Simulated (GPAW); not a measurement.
# Nb3Si (Pm-3m) in GPAW: convergence with convergence criteria

Aim: find how far convergence criteria must go before the results for Nb3Si settle, at PBE. This setting moves, with any that are tied to it; all else stays.

Program: GPAW 26.7.0. These are calculated values, not measurements. Logs are shortened: lines on timing, memory, paths and dates and some standing lists are left out, and cuts for length are marked. The log counts tension as positive stress, the text compression.

## Step 1: The structure

It takes space group Pm-3m (No. 221, cubic). Conventional cell: a = 4.220 Å, b = 4.220 Å, c = 4.220 Å, α = 90.00°, β = 90.00°, γ = 90.00°. Around Nb (site symmetry 4/mmm) lie 8 Nb at 2.98 Å and 4 Si at 2.98 Å. Around Si (site symmetry m-3m) lie 12 Nb at 2.98 Å.

## Step 2: With convergence criteria density=0.001 energy=0.01 eigenstates=0.0001

run.py reads:

```python
from ase import Atoms
from ase.dft.bandgap import bandgap
from ase.io import write
from ase.units import GPa
from gpaw import GPAW, PW

atoms = Atoms(['Nb', 'Nb', 'Nb', 'Si'],
              cell=[[4.22, 0.0, 0.0],
                    [0.0, 4.22, 0.0],
                    [0.0, 0.0, 4.22]],
              scaled_positions=[[0.5, 0.5, 0.0],
                                [0.5, 0.0, 0.5],
                                [0.0, 0.5, 0.5],
                                [0.0, 0.0, 0.0]],
              pbc=True)

calc = GPAW(mode=PW(600),
            xc='PBE',
            kpts={'size': (6, 6, 6), 'gamma': True},
            occupations={'name': 'fermi-dirac', 'width': 0.05},
            nbands=40,
            convergence={'density': 0.001, 'energy': 0.01, 'eigenstates': 0.0001},
            maxiter=100,
            txt='gpaw.txt')
atoms.calc = calc
energy = atoms.get_potential_energy()
forces = atoms.get_forces()
stress = atoms.get_stress()
calc.write('gs.gpw')
write('result.traj', atoms)
print(f'Energy: {energy:.6f} eV')
print('Forces (eV/A):')
print(forces.round(4))
print('Stress (GPa):', (stress / GPa).round(3))
print('Fermi level:', round(calc.get_fermi_level(), 4), 'eV')
print(f'Gap: {bandgap(calc)[0]:.4f} eV, direct: {bandgap(calc, direct=True)[0]:.4f} eV')
```

Potentials or basis: GPAW PAW data sets (gpaw-data 1.2.1), pw.

Run with:

```console
OMP_NUM_THREADS=1 python run.py
```

gpaw.txt:

```text
__  _  _
 | _ |_)|_||  |
 |__||  | ||/\| - 26.7.0

Input parameters:
  mode=PW(ecut=600.0),
  convergence={'density': 0.001, 'energy': 0.01, 'eigenstates': 0.0001},
  kpts=MonkhorstPack(size=(6, 6, 6), gamma=True),
  maxiter=100,
  nbands=40,
  occupations=Occupations(name='fermi-dirac', width=0.05),
  xc=XC(name='PBE')

Diagonalizing LCAO Hamiltonian
Converting LCAO to pw mode
    .---------.
   /|         |
  / |         |
 *  |         |
 | Nb         |
 |  .---------.
 | /  Nbb    /
 |/         /
 Si--------*

Atoms  # Å, Bohr magnetons
|   | symbol |        x |        y |        z |    initial magnetic moments |
|---|--------|----------|----------|----------|-----------------------------|
| 0 |     Nb | 2.110000 | 2.110000 | 0.000000 | ( 0.0000,  0.0000,  0.0000) |
| 1 |     Nb | 2.110000 | 0.000000 | 2.110000 | ( 0.0000,  0.0000,  0.0000) |
| 2 |     Nb | 0.000000 | 2.110000 | 2.110000 | ( 0.0000,  0.0000,  0.0000) |
| 3 |     Si | 0.000000 | 0.000000 | 0.000000 | ( 0.0000,  0.0000,  0.0000) |

Unit cell  # Å
| periodic |        x |        y |        z |  lengths |    angles |
|----------|----------|----------|----------|----------|-----------|
|      yes | 4.220000 | 0.000000 | 0.000000 | 4.220000 | 90.000000 |
|      yes | 0.000000 | 4.220000 | 0.000000 | 4.220000 | 90.000000 |
|      yes | 0.000000 | 0.000000 | 4.220000 | 4.220000 | 90.000000 |

Number of symmetries: 48
Symmetry operations  # r_c * U_cc + t_c -> r_c
|    | kind |            matrix            |
|----|------|------------------------------|
|  0 |  E   |  1, 0, 0,  0, 1, 0,  0, 0, 1 |
|  1 |  σ   |  1, 0, 0,  0, 1, 0,  0, 0,-1 |
|  2 |  σ   |  1, 0, 0,  0, 0, 1,  0, 1, 0 |
|  3 |  C4  |  1, 0, 0,  0, 0, 1,  0,-1, 0 |
|  4 |  C4  |  1, 0, 0,  0, 0,-1,  0, 1, 0 |
|  5 |  σ   |  1, 0, 0,  0, 0,-1,  0,-1, 0 |
|  6 |  σ   |  1, 0, 0,  0,-1, 0,  0, 0, 1 |
|  7 |  C2  |  1, 0, 0,  0,-1, 0,  0, 0,-1 |
|  8 |  σ   |  0, 1, 0,  1, 0, 0,  0, 0, 1 |
|  9 |  C2  |  0, 1, 0,  1, 0, 0,  0, 0,-1 |
| 10 |  C3  |  0, 1, 0,  0, 0, 1,  1, 0, 0 |
| 11 |  S6  |  0, 1, 0,  0, 0, 1, -1, 0, 0 |
| 12 |  S6  |  0, 1, 0,  0, 0,-1,  1, 0, 0 |
| 13 |  C3  |  0, 1, 0,  0, 0,-1, -1, 0, 0 |
| 14 |  C4  |  0, 1, 0, -1, 0, 0,  0, 0, 1 |
[... 144 lines left out ...]
  Trust region scale: 1.0
  Backstep threshold: 4.0
  History deletion threshold: 6.0
  Fourier metric: weight=20.0, sigma=0.015

occupation numbers:
  Fermi-Dirac:
    width: 0.0500  # eV

poisson solver:
  ecut: 4800.0  # eV

xc functional:
  name: PBE with 2 nearest neighbor stencil

convergence criteria:
- Maximum integral of absolute [dens]ity change: 0.001 electrons / valence electron
- Maximum [total energy] change in last 3 cyles: 0.01 eV / valence electron
- Maximum integral of absolute [eigenst]ate change: 0.0001 eV^2 / valence electron
maximum number of iterations: 100

SCF iterations
|iter     | |      energy | eigst |  dens |
|---------|-|-------------|-------|-------|
|iter:   1| |  -39.258353 | +0.13 |       |
|iter:   2| |  -38.882331 | -2.07 | -0.99 |
|iter:   3| |  -37.832940 | -0.64 | -1.00 |
|iter:   4| |  -37.039518 | -1.54 | -1.30 |
|iter:   5| |  -37.001387 | -3.09 | -1.83 |
|iter:   6| |  -37.004469c| -3.52 | -2.17 |
|iter:   7| |  -37.004279c| -4.72c| -2.87 |
|iter:   8| |  -37.004272c| -5.97c| -3.88c|

Converged in 8 steps
Energy contributions relative to reference atoms: (reference = -319604.787618)

Energy contributions:
  Kinetic:         -23.581847
  Coulomb:           5.894596
  Zero:             -0.110119
  External:          0.000000
  Xc:              -19.184130
  Entropy:          -0.045545
  Spinorbit:         0.000000
  ----------------------------
  Free energy:     -37.027045
  Extrapolated:    -37.004272

dipole moment: (-24.596391, -24.596391, -24.596391)  # |e|*Ang

Fermi level: 9.827
Eigenvalues  # (at kpt = [0.000, 0.000, 0.000])
| band index |      eig [eV] | occ [0-2] |
|------------|---------------|-----------|
|          0 |       -44.976 |     2.000 |
|        ... |               |           |
|         14 |         7.102 |     2.000 |
|         15 |         7.102 |     2.000 |
|         16 |         7.427 |     2.000 |
|         17 |         7.427 |     2.000 |
|         18 |         7.427 |     2.000 |
|         19 |         9.470 |     1.998 |
[... 8 lines left out ...]
|         28 |        14.365 |     0.000 |
|         29 |        15.030 |     0.000 |
|        ... |               |           |
|         39 |        27.889 |     0.000 |

No gap
No difference between direct/indirect transitions

Forces  # eV/Ang
|        x |        y |        z |
|----------|----------|----------|
|  0.00000 |  0.00000 | -0.00000 |  # Nb   0
| -0.00000 |  0.00000 |  0.00000 |  # Nb   1
| -0.00000 |  0.00000 |  0.00000 |  # Nb   2
|  0.00000 | -0.00000 |  0.00000 |  # Si   3

Stress tensor  # eV/Ang^3
|         x |         y |        z |
|-----------|-----------|----------|
|  0.099038 | -0.000000 | 0.000000 |
| -0.000000 |  0.099038 | 0.000000 |
|  0.000000 |  0.000000 | 0.099038 |

# Writing to gs.gpw (mode='')
```

stdout:

```text
Energy: -37.004272 eV
Forces (eV/A):
[[ 0.  0. -0.]
 [-0.  0.  0.]
 [-0.  0.  0.]
 [ 0. -0.  0.]]
Stress (GPa): [15.868 15.868 15.868  0.     0.    -0.   ]
Fermi level: 9.827 eV
Gap: 0.0000 eV, direct: 0.0000 eV
```

Wall time 30 s (1 thread of Arm Neoverse V1, shared host); peak memory 0.19 GiB.

What came out:

```yaml
Free_energy: -37.0270 eV
Pressure: -15.9 GPa
Band_gap_on_the_k_mesh: none (metal or under the smearing width)
```

## Step 3: With convergence criteria default

run.py, as its differences from that of step 2:

```diff
@@ -21,3 +21,2 @@
             nbands=40,
-            convergence={'density': 0.001, 'energy': 0.01, 'eigenstates': 0.0001},
             maxiter=100,
```

Potentials or basis: GPAW PAW data sets (gpaw-data 1.2.1), pw.

Run with:

```console
OMP_NUM_THREADS=1 python run.py
```

It took 35 s on 1 thread of Arm Neoverse V1, shared host; peak memory 0.19 GiB.

It converged, with:

| Item | Value |
| --- | --- |
| Free energy | -37.0270 eV |
| Pressure | -15.9 GPa |
| Band gap on the k mesh | none (metal or under the smearing width) |

## Step 4: With convergence criteria density=1e-05 energy=1e-05

run.py, as its differences from that of step 3:

```diff
@@ -21,2 +21,3 @@
             nbands=40,
+            convergence={'density': 1e-05, 'energy': 1e-05},
             maxiter=100,
```

Run with:

```console
OMP_NUM_THREADS=1 python run.py
```

Wall time 37 s (1 thread of Arm Neoverse V1, shared host); peak memory 0.19 GiB.

It converged, with:

| Item | Value |
| --- | --- |
| Free energy | -37.0270 eV |
| Pressure | -15.9 GPa |
| Band gap on the k mesh | none (metal or under the smearing width) |

## Step 5: With convergence criteria density=1e-05 forces=0.0001

run.py, as its differences from that of step 4:

```diff
@@ -21,3 +21,3 @@
             nbands=40,
-            convergence={'density': 1e-05, 'energy': 1e-05},
+            convergence={'density': 1e-05, 'forces': 0.0001},
             maxiter=100,
```

Run with:

```console
OMP_NUM_THREADS=1 python run.py
```

Wall time 38 s (1 thread of Arm Neoverse V1, shared host); peak memory 0.2 GiB.

Results (log left out):

```
Free energy            : -37.0270 eV
Pressure               : -15.9 GPa
Band gap on the k mesh : none (metal or under the smearing width)
```

## Step 6: With convergence criteria density=1e-06 energy=1e-06 eigenstates=1e-10

run.py, as its differences from that of step 5:

```diff
@@ -21,3 +21,3 @@
             nbands=40,
-            convergence={'density': 1e-05, 'forces': 0.0001},
+            convergence={'density': 1e-06, 'energy': 1e-06, 'eigenstates': 1e-10},
             maxiter=100,
```

Potentials or basis: GPAW PAW data sets (gpaw-data 1.2.1), pw.

Run with:

```console
OMP_NUM_THREADS=1 python run.py
```

It took 40 s on 1 thread of Arm Neoverse V1, shared host; peak memory 0.2 GiB.

The run converged. Its results:

| Item | Value |
| --- | --- |
| Free energy | -37.0270 eV |
| Pressure | -15.9 GPa |
| Band gap on the k mesh | none (metal or under the smearing width) |

## Step 7: The series at a glance

```
                        convergence criteria  energy less the tightest run, at zero smearing (meV/atom)  SCF cycles  CPU time (s)  peak memory (GiB)
density=0.001 energy=0.01 eigenstates=0.0001                                                       0.00           8            30               0.19
                                     default                                                       0.00           9            35               0.19
                  density=1e-05 energy=1e-05                                                       0.00          10            37               0.19
                 density=1e-05 forces=0.0001                                                       0.00          11            38                0.2
density=1e-06 energy=1e-06 eigenstates=1e-10                                                       0.00          11            40                0.2
```

Against the tightest run, the energy stays within 1 meV/atom from density=0.001 energy=0.01 eigenstates=0.0001 on. The tightest run that finished is the yardstick and may itself not be fully converged.

Caveats: so large a pressure means that the cell lies far from this level's equilibrium, or that cutoff or potentials fall short.
